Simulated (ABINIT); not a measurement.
TePtSe:

```xyz
3
Lattice="3.9077 0.0000 0.0000 -1.9538 3.3841 0.0000 0.0000 0.0000 5.3424" Properties=species:S:1:pos:R:3 pbc="T T T"
Pt    0.0000    2.2561    5.3023
Te    0.0000    0.0000    1.3496
Se    1.9538    1.1280    4.0330
```

The cell comes from a database or a generator and needn't be the stable form of this composition.

Base run:

* Program: ABINIT 10.8.3 (patched build)
* Functional: PBEsol
* Potentials or basis: PseudoDojo NC SR PBEsol v0.4.1 standard
* Cutoff: 1170 eV
* k mesh: 8 × 8 × 5
* Occupations: fermi-dirac, width 0.05 eV
* Spin: no spin polarisation

Its results: band gap on the k mesh none (metal or under the smearing width); pressure -2.2 GPa; largest force 0.181 eV/Å.

**Question.** The run is repeated on the same cell with these changes: functional from PBEsol to LDA; potentials or basis from PseudoDojo NC SR PBEsol v0.4.1 standard to JTH PAW LDA v2.0; cutoff from 1170 eV to 435 eV; valence electrons from 50 to 22. What comes out?

**Answer.** Band gap on the k mesh none (metal or under the smearing width); pressure -3.8 GPa; largest force 0.260 eV/Å.

Not every run made on this cell is shown here.

Wall times with 3 atoms in the input: LDA band structure, 2 min; PBEsol band structure, 17 min. They ran on one thread of Intel Xeon Platinum 8259CL (Skylake/Cascade Lake). Launch command: `abinit run.abi > log 2>&1`. Each time covers all that its run computed. The hosts were shared with other jobs.
